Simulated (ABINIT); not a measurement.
# HgTe (P3_121) in ABINIT: relaxation of cell and atoms with PBEsol

Aim: the relaxation of cell and atoms of HgTe with PBEsol.

Everything below comes from runs of ABINIT 10.8.3 (patched build). Logs are shortened: lines on timing, memory, paths and dates and some standing lists are left out, and cuts for length are marked. The log counts tension as positive stress, the text compression.

**1. The structure**

It takes space group P3_121 (No. 152, trigonal). Conventional cell: a = 4.655 Å, b = 4.655 Å, c = 10.423 Å, α = 90.00°, β = 90.00°, γ = 120.00°. Around Hg (site symmetry 2) lie 2 Te at 2.72 Å. Te (site symmetry 2) has 2 Hg at 2.72 Å as nearest neighbours.

Measurements of this composition are mostly on another form, of space group No. 216.

**2. Relaxation of cell and atoms, PBEsol**

Input file run.abi:

```
pp_dirpath "./"
pseudos "Hg.GGA_PBE-JTH.xml, Te.GGA_PBE-JTH.xml"

acell 3*1.0
rprim
     8.7975018683     0.0000000000     0.0000000000
    -4.3987509342     7.6188601078     0.0000000000
     0.0000000000     0.0000000000    19.6969718749
ntypat 2
znucl 80 52
natom 6
typat 1 1 1 2 2 2
xred
     0.6838584700     0.0000000000     0.3333333333
     0.0000000000     0.6838584700     0.6666666667
     0.3161415300     0.3161415300     0.0000000000
     0.5144290500     0.0000000000     0.8333333333
     0.0000000000     0.5144290500     0.1666666667
     0.4855709500     0.4855709500     0.5000000000
chkprim 0
chksymtnons 0
tolsym 1.0e-6

ecut 19.0
pawecutdg 38.0
pawxcdev 0

kptopt 1
ngkpt 7 7 3
nshiftk 1
shiftk 0.0 0.0 0.0

ixc -116133

nband 33
occopt 3
tsmear 0.00183747

nstep 100
tolvrs 1.0e-9

iomode 3
prtwf 0
prtden 0
prteig 0
prtebands 0
enunit 1
prtvol 2

ionmov 22
ntime 60
tolmxf 5.0e-5
optcell 2
dilatmx 1.08
ecutsm 0.5
```

Potentials or basis: JTH PAW PBE v2.0.

Command:

```
$ mpirun --bind-to none -np 4 abinit run.abi > log 2>&1
```

run.abo:

```text
.Version 10.8.3 of ABINIT
 Symmetries : space group P3_1 2 1 (#152); Bravais hP (primitive hexag.)
================================================================================
 Values of the parameters that define the memory need of the present run
     intxc =       0    ionmov =      22      iscf =      17    lmnmax =      18
     lnmax =       6     mgfft =      90  mpssoang =       3    mqgrid =    5904
     natom =       6  nloc_mem =       2    nspden =       1   nspinor =       1
    nsppol =       1      nsym =       6    n1xccc =       1    ntypat =       2
    occopt =       3   xclevel =       2
       mpw =        6630          nfft =      144000          nkpt =          20
Pmy_natom=         2
 PAW method is used; the additional fine FFT grid is defined by:
   mgfftf=       120    nfftf =    349920
================================================================================
================================================================================

--------------------------------------------------------------------------------
------------- Echo of variables that govern the present computation ------------
--------------------------------------------------------------------------------
 -outvars: echo values of preprocessed input variables --------
            acell      1.0000000000E+00  1.0000000000E+00  1.0000000000E+00 Bohr
              amu      2.00590000E+02  1.27600000E+02
          chkprim           0
      chksymtnons           0
          dilatmx      1.08000000E+00
             ecut      1.90000000E+01 Hartree
           ecutsm      5.00000000E-01 Hartree
           enunit           1
           ionmov          22
              ixc     -116133
         kptrlatt        7    0    0      0    7    0      0    0    3
          kptrlen      5.90909156E+01
            natom           6
            nband          33
            ngfft          40      40      90
          ngfftdg          54      54     120
             nkpt          20
            nstep         100
             nsym           6
            ntime          60
           ntypat           2
           occopt           3
          optcell           2
        pawecutdg      3.80000000E+01 Hartree
         pawxcdev           0
           prtden           0
        prtebands           0
           prteig           0
           prtvol           2
            prtwf           0
            rprim      8.7975018683E+00  0.0000000000E+00  0.0000000000E+00
                      -4.3987509342E+00  7.6188601078E+00  0.0000000000E+00
                       0.0000000000E+00  0.0000000000E+00  1.9696971875E+01
          spgroup         152
           tolsym      1.00000000E-06
           tolvrs      1.00000000E-09
           tsmear      1.83747000E-03 Hartree
            typat      1  1  1  2  2  2
           useylm           1
           xangst      3.1836603649E+00  2.9840775328E-16  3.4743962110E+00
                      -1.5918301824E+00  2.7571307530E+00  6.9487924219E+00
                       7.3588856678E-01  1.2745963864E+00  8.6790480077E-16
                       2.3948922896E+00  2.9840775328E-16  8.6859905274E+00
                      -1.1974461448E+00  2.0740375622E+00  1.7371981055E+00
                       1.1302726044E+00  1.9576895772E+00  5.2115943165E+00
            xcart      6.0162461675E+00  5.6390892754E-16  6.5656572916E+00
                      -3.0081230838E+00  5.2102220165E+00  1.3131314583E+01
                       1.3906278504E+00  2.4086380913E+00  1.6401023768E-15
                       4.5256905285E+00  5.6390892754E-16  1.6414143229E+01
                      -2.2628452643E+00  3.9193629673E+00  3.2828286458E+00
                       2.1359056699E+00  3.6994971405E+00  9.8484859375E+00
             xred      6.8385847000E-01  7.4014868308E-17  3.3333333333E-01
                       5.2552933551E-18  6.8385847000E-01  6.6666666667E-01
                       3.1614153000E-01  3.1614153000E-01  8.3266726847E-17
                       5.1442905000E-01  7.4014868308E-17  8.3333333333E-01
                       5.2552933551E-18  5.1442905000E-01  1.6666666667E-01
                       4.8557095000E-01  4.8557095000E-01  5.0000000000E-01
            znucl       80.00000   52.00000

================================================================================

 chkinp: Checking input parameters for consistency.

================================================================================
== DATASET  1 ==================================================================

--- !DatasetInfo
iteration_state: {dtset: 1, }
dimensions: {natom: 6, nkpt: 20, mband: 33, nsppol: 1, nspinor: 1, nspden: 1, mpw: 6630, }
cutoff_energies: {ecut:  19.0, pawecutdg:  38.0, }
electrons: {nelect:   5.40000000E+01, charge:   0.00000000E+00, occopt:   3.00000000E+00, tsmear:   1.83747000E-03, }
meta: {optdriver: 0, ionmov: 22, optcell: 2, iscf: 17, paral_kgb: 0, }
...

 Real(R)+Recip(G) space primitive vectors, cartesian coordinates (Bohr,Bohr^-1):
 R(1)=  8.7975019  0.0000000  0.0000000  G(1)=  0.1136686  0.0656266  0.0000000
[... 1503 lines left out ...]
    1      2.89204713655814     0.00000000000000     3.39155636828687
    2     -1.44602356829551     2.50458628920506     6.78311273657375
    3      0.80930723374408     1.40176124779575     0.00000000000000
    4      2.45797007129978     0.00000000000000     8.47889092071718
    5     -1.22898503566386     2.12866452349057     1.69577818414344
    6      1.02634576637079     1.77768301351024     5.08733455243031

 cartesian forces (hartree/bohr) at end:
    1     -0.00002089580714    -0.00000000000000     0.00000000000000
    2      0.00001044790357    -0.00001809629982    -0.00000000000000
    3      0.00001044790357     0.00001809629982    -0.00000000000000
    4     -0.00000323931188    -0.00000000000000    -0.00000000000000
    5      0.00000161965594    -0.00000280532638    -0.00000000000000
    6      0.00000161965594     0.00000280532638    -0.00000000000000
 frms,max,avg= 8.6325730E-06 2.0895807E-05   0.000E+00  0.000E+00  0.000E+00 h/b

 cartesian forces (eV/Angstrom) at end:
    1     -0.00107450560563    -0.00000000000001     0.00000000000000
    2      0.00053725280282    -0.00093054915098    -0.00000000000000
    3      0.00053725280282     0.00093054915099    -0.00000000000000
    4     -0.00016657211413    -0.00000000000000    -0.00000000000000
    5      0.00008328605706    -0.00014425568240    -0.00000000000000
    6      0.00008328605706     0.00014425568240    -0.00000000000000
 frms,max,avg= 4.4390475E-04 1.0745056E-03   0.000E+00  0.000E+00  0.000E+00 e/A
 length scales=  8.523915078330  8.523915078364 19.227338029922 bohr
              =  4.510661604065  4.510661604082 10.174669104861 angstroms
 Fermi (or HOMO) energy (eV) =  -2.50519   Average Vxc (eV)=  -9.53096
 Eigenvalues (   eV  ) for nkpt=  20  k points:
 kpt#   1, nband= 33, wtk=  0.00680, kpt=  0.0000  0.0000  0.0000 (reduced coord)
 -14.95121  -14.03620  -14.03620  -10.09703  -10.09703   -9.84790   -9.84482   -9.84482
  -9.70509   -9.56426   -9.56426   -9.54816   -9.40963   -9.40963   -9.39391   -9.32258
  -9.32258   -9.30829   -7.41337   -7.41337   -4.43809   -4.22458   -3.85388   -3.85388
  -2.91760   -2.91760   -2.89042   -2.35325   -0.61578   -0.61578    0.63322    0.63322
   1.39463
 kpt#   2, nband= 33, wtk=  0.04082, kpt=  0.1429  0.0000  0.0000 (reduced coord)
 -14.83139  -14.01026  -13.98252  -10.12202  -10.11009   -9.86241   -9.79838   -9.72085
  -9.68346   -9.56533   -9.55403   -9.54142   -9.44558   -9.40864   -9.36337   -9.31159
  -9.29771   -9.29307   -7.43925   -7.29161   -5.54078   -4.87232   -3.99793   -3.82088
  -3.60837   -3.13933   -2.83129   -1.79893   -0.77585   -0.31856    0.30902    0.80086
   1.86431
 kpt#   3, nband= 33, wtk=  0.04082, kpt=  0.2857  0.0000  0.0000 (reduced coord)
 -14.52073  -13.96771  -13.85725  -10.11557  -10.08246   -9.85203   -9.73225   -9.63747
  -9.60316   -9.57655   -9.52517   -9.51579   -9.44608   -9.38421   -9.30768   -9.27845
  -9.23335   -9.21582   -7.75988   -7.08167   -6.76387   -5.32281   -4.93298   -4.51806
  -4.19673   -3.53888   -3.17170   -1.67177   -1.01452   -0.46496    0.36911    1.60353
[... 88 lines left out ...]
  -9.17219   -8.96214   -8.16817   -7.72905   -6.92680   -6.13846   -5.39279   -5.20220
  -4.81076   -4.00654   -3.46652   -1.67082   -1.29406   -0.62765    0.59804    1.50924
   1.75765
 kpt#  19, nband= 33, wtk=  0.08163, kpt= -0.4286  0.1429  0.3333 (reduced coord)
 -14.20969  -14.09571  -13.71536  -10.25667   -9.87939   -9.77768   -9.73608   -9.64156
  -9.62132   -9.56389   -9.47235   -9.44408   -9.42264   -9.37869   -9.32712   -9.27958
  -9.20756   -9.01044   -7.80332   -7.58620   -7.05743   -5.79134   -5.24562   -4.87751
  -4.45649   -3.92999   -3.45604   -1.73426   -0.91170   -0.42464    0.65893    1.14402
   1.85921
 kpt#  20, nband= 33, wtk=  0.08163, kpt=  0.2857  0.2857  0.3333 (reduced coord)
 -14.01659  -13.94055  -13.79222  -10.24644   -9.82551   -9.69458   -9.68437   -9.64678
  -9.60923   -9.57316   -9.50295   -9.45667   -9.37368   -9.33748   -9.28201   -9.24317
  -9.17036   -8.99105   -7.98620   -7.64114   -7.28568   -6.10376   -5.60026   -5.28748
  -4.79110   -4.54053   -3.42680   -1.51459   -0.98296   -0.45847    1.12455    1.47222
   2.13154
 Total charge density [el/Bohr^3]
)     Maximum=    5.8940E-01  at reduced coord.    0.0000    0.6481    0.6667
)Next maximum=    5.8940E-01  at reduced coord.    0.6481    0.0000    0.3333
)     Minimum=   -2.4960E-02  at reduced coord.    0.0000    0.5370    0.1667
)Next minimum=   -2.4960E-02  at reduced coord.    0.4630    0.4630    0.5000
   Integrated=    5.4000E+01

--- !EnergyTerms
iteration_state     : {dtset: 1, itime: 10, icycle: 1, }
comment             : Components of total free energy in Hartree
kinetic             :  3.82436485718302E+01
hartree             :  3.29826113116342E+01
xc                  : -2.17062097050860E+01
Ewald energy        : -1.24229653597147E+02
psp_core            :  2.04785780422214E+01
local_psp           : -9.39901256458178E+01
PAW spherical_terms : -3.57748504025660E+00
internal            : -1.51798636062622E+02
'-kT*entropy'       : -1.34217150044590E-05
total_energy        : -1.51798649484337E+02
total_energy_eV     : -4.13065168273657E+03
...

--- !EnergyTermsDC
iteration_state     : {dtset: 1, itime: 10, icycle: 1, }
comment             : '"Double-counting" decomposition of free energy'
band_energy         : -1.72056204628077E+01
Ewald energy        : -1.24229653597147E+02
psp_core            :  2.04785780422214E+01
xc_dc               : -3.39333745787345E+01
PAW spherical_terms :  3.09143668896692E+00
internal            : -1.51798633907501E+02
'-kT*entropy'       : -1.34217150044590E-05
total_energy_dc     : -1.51798647329216E+02
total_energy_dc_eV  : -4.13065162409275E+03
...

--- !EnergyTermsWithPAWCore
iteration_state     : {dtset: 1, itime: 10, icycle: 1, }
comment             : 'Components of total free energy, including PAW core contributions'
Total energy        : -7.92274811616333E+04
Total energy DC     : -7.92274811594781E+04
Total energy (eV)   : -2.15588959118539E+06
Total energy DC (eV): -2.15588959112674E+06
...

 rms coord change=  2.4735E-02   atom, delta coord (reduced):
     1       -0.042700389342      0.000000000000     -0.000000000000
     2       -0.000000000000     -0.042700389342      0.000000000000
     3        0.042700389342      0.042700389342     -0.000000000000
     4        0.030495461536      0.000000000000     -0.000000000000
     5       -0.000000000000      0.030495461536     -0.000000000000
     6       -0.030495461536     -0.030495461536     -0.000000000000

 Cartesian components of stress tensor (hartree/bohr^3)
  sigma(1 1)= -2.99516818E-07  sigma(3 2)=  0.00000000E+00
  sigma(2 2)= -2.99516868E-07  sigma(3 1)=  0.00000000E+00
  sigma(3 3)=  2.74018301E-07  sigma(2 1)=  1.11080457E-13

-Cartesian components of stress tensor (GPa)         [Pressure=  3.1874E-03 GPa]
- sigma(1 1)= -8.81208903E-03  sigma(3 2)=  0.00000000E+00
- sigma(2 2)= -8.81209049E-03  sigma(3 1)=  0.00000000E+00
- sigma(3 3)=  8.06189676E-03  sigma(2 1)=  3.26809989E-09

== END DATASET(S) ==============================================================
================================================================================

 -outvars: echo values of variables after computation  --------
            acell      8.5239150783E+00  8.5239150784E+00  1.9227338030E+01 Bohr
           etotal     -1.5179864733E+02
            fcart     -2.0895807143E-05 -1.3713302449E-16  1.7859158106E-25
                       1.0447903572E-05 -1.8096299819E-05 -2.1165095627E-26
                       1.0447903572E-05  1.8096299819E-05 -2.1165095627E-26
                      -3.2393118789E-06 -2.1257657599E-17 -9.3931198547E-26
                       1.6196559395E-06 -2.8053263779E-06 -2.1165095627E-26
                       1.6196559395E-06  2.8053263779E-06 -2.1165095627E-26
            rprim      1.0000000000E+00  0.0000000000E+00  0.0000000000E+00
                      -5.0000000000E-01  8.6602540378E-01  0.0000000000E+00
                       0.0000000000E+00  0.0000000000E+00  1.0000000000E+00
           strten     -2.9951681829E-07 -2.9951686779E-07  2.7401830114E-07
                       0.0000000000E+00  0.0000000000E+00  1.1108045735E-13
           xangst      2.8920471366E+00  3.1322031115E-16  3.3915563683E+00
                      -1.4460235683E+00  2.5045862892E+00  6.7831127366E+00
                       8.0930723374E-01  1.4017612478E+00  2.8240379770E-16
                       2.4579700713E+00  3.1321589941E-16  8.4788909207E+00
                      -1.2289850357E+00  2.1286645235E+00  1.6957781841E+00
                       1.0263457664E+00  1.7776830135E+00  5.0873345524E+00
             xred      6.4115808066E-01  8.0182397542E-17  3.3333333333E-01
                      -3.5255770019E-17  6.4115808066E-01  6.6666666667E-01
                       3.5884191934E-01  3.5884191934E-01  2.7755575616E-17
                       5.4492451154E-01  8.0181268164E-17  8.3333333333E-01
                      -3.5254640642E-17  5.4492451154E-01  1.6666666667E-01
                       4.5507548846E-01  4.5507548846E-01  5.0000000000E-01
 Calculation completed.
```

It took 12 min on 4 MPI ranks of Arm Neoverse V2, shared host; peak memory 0.92 GiB.

Results:

| Property | Result |
| --- | --- |
| Free energy | -4130.6516 eV |
| Relaxed volume | 29.88 Å³/atom |
| Relaxed cell | a = 4.511 Å, b = 4.511 Å, c = 10.175 Å, α = 90.00°, β = 90.00°, γ = 120.00° |
| Space group after relaxing (to 0.05 Å) | P3_121 (No. 152) |
| Energy gained by relaxing | 21.3 meV/atom |
| Ionic steps | 10 |
| Pressure after relaxing | 0.0 GPa |
| Band gap on the k mesh | 0.36 eV, indirect (least direct gap 0.54 eV) |
| Valence electrons inside the program's atomic spheres | Hg 9.95; Te 3.10 |

Step by step:
```tsv
step	energy change (eV)	largest force (eV/Å)	pressure (GPa)	volume (Å³)
1	0.0000	0.0739	-1.42	195.64
2	-0.0075	0.0985	-1.26	194.79
3	-0.0676	0.2344	0.31	184.57
4	-0.0907	0.1505	0.53	180.59
5	-0.1180	0.0661	0.44	177.41
6	-0.1258	0.0343	0.04	178.26
7	-0.1271	0.0252	-0.06	179.07
8	-0.1275	0.0082	0.04	179.11
9	-0.1276	0.0010	-0.04	179.53
10	-0.1276	0.0011	0.00	179.28
```

Final structure:
```
Hg Te
1.0
     4.51066    0.00000    0.00000
    -2.25533    3.90635    0.00000
     0.00000    0.00000   10.17467
Hg Te
3 3
Direct
  0.64116 0.00000 0.33333
  0.00000 0.64116 0.66667
  0.35884 0.35884 0.00000
  0.54492 0.00000 0.83333
  0.00000 0.54492 0.16667
  0.45508 0.45508 0.50000
```

Caveat: the PAW data sets were made with another functional, which shifts forces and pressure a little; spin-orbit coupling is left out, which moves the levels of the heavy elements; an odd mesh through Γ misses points on the zone boundary, where band edges often lie.
